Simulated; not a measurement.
A relaxation computed with an electronic-structure code, from input to last step.

```yaml
crystal:
  lattice:
    - [3.4411541461, 0.0, 0.0]
    - [-1.7205770731, 2.9801269089, 0.0]
    - [0.0, 0.0, 5.244126711]
  atoms:
    - { symbol: Fe, position: [0.0, 0.0, 0.0] }
    - { symbol: Fe, position: [0.0, 0.0, 0.5] }
    - { symbol: S, position: [0.3333333333, 0.6666666667, 0.25] }
    - { symbol: S, position: [0.6666666667, 0.3333333333, 0.75] }
basis:
  ecutwfc: 420
kpoints:
  mp_grid: { grid: [15, 15, 8] }
hamiltonian:
  xc: pbe
scf:
  occupations: { method: gaussian, width: 0.1 }
output:
  forces: true
  stress: true
  eigenvalues: true
relax:
  adjacent_minimum: "off"
  f_tol: 0.01
  max_steps: 30
  cell: { stress_tol: 0.1, fix: [volume] }
```

```bash
dft run input.yaml --threads 1 --pin off --max-ram 2560MiB --backend cpu --events-out ev --progress --plain --runs-dir out
```

Level of theory: DFT PBE, scalar-relativistic, plane waves, PAW.

The volume is held at 1.1 times that of the relaxed cell.

Of 3 frames 3 are shown, positions in Å and forces in eV/Å; the SCF threshold varies from step to step. Steps run on the plane waves of an earlier cell, with a Pulay correction in the pressure. The basis is chosen afresh for the last frame, the zero of the energies, and at times for earlier ones too; energy and pressure step there, also at an unchanged geometry.

```xyz
4
Lattice="3.4412 0.0000 0.0000 -1.7206 2.9801 0.0000 0.0000 0.0000 5.2441" Properties=species:S:1:pos:R:3:forces:R:3 pbc="T T T" step=1 free_energy_over_end_meV_per_atom=0.02 pressure_GPa=-13.34
Fe    0.0000    0.0000    0.0000    0.0000    0.0000    0.0000
Fe    0.0000    0.0000    2.6221    0.0000    0.0000    0.0000
S     0.0000    1.9868    1.3110    0.0000    0.0000    0.0000
S     1.7206    0.9934    3.9331    0.0000    0.0000    0.0000
4
Lattice="3.4435 0.0000 0.0000 -1.7217 2.9821 0.0000 0.0000 0.0000 5.2370" Properties=species:S:1:pos:R:3:forces:R:3 pbc="T T T" step=2 free_energy_over_end_meV_per_atom=0.00 pressure_GPa=-13.32
Fe    0.0000    0.0000    0.0000    0.0000    0.0000    0.0000
Fe    0.0000    0.0000    2.6185    0.0000    0.0000    0.0000
S     0.0000    1.9881    1.3093    0.0000    0.0000    0.0000
S     1.7217    0.9940    3.9278    0.0000    0.0000    0.0000
4
Lattice="3.4435 0.0000 0.0000 -1.7217 2.9821 0.0000 0.0000 0.0000 5.2370" Properties=species:S:1:pos:R:3:forces:R:3 pbc="T T T" step=3 free_energy_over_end_meV_per_atom=0.00 pressure_GPa=-13.32
Fe    0.0000    0.0000    0.0000    0.0000    0.0000    0.0000
Fe    0.0000    0.0000    2.6185    0.0000    0.0000    0.0000
S     0.0000    1.9881    1.3093    0.0000    0.0000    0.0000
S     1.7217    0.9940    3.9278    0.0000    0.0000    0.0000
```

Time: 25 s on 1 thread of Arm Neoverse V2, on a shared host, peak memory 0.43 GiB.

Spin polarisation was left out, and a magnetic state may lie lower.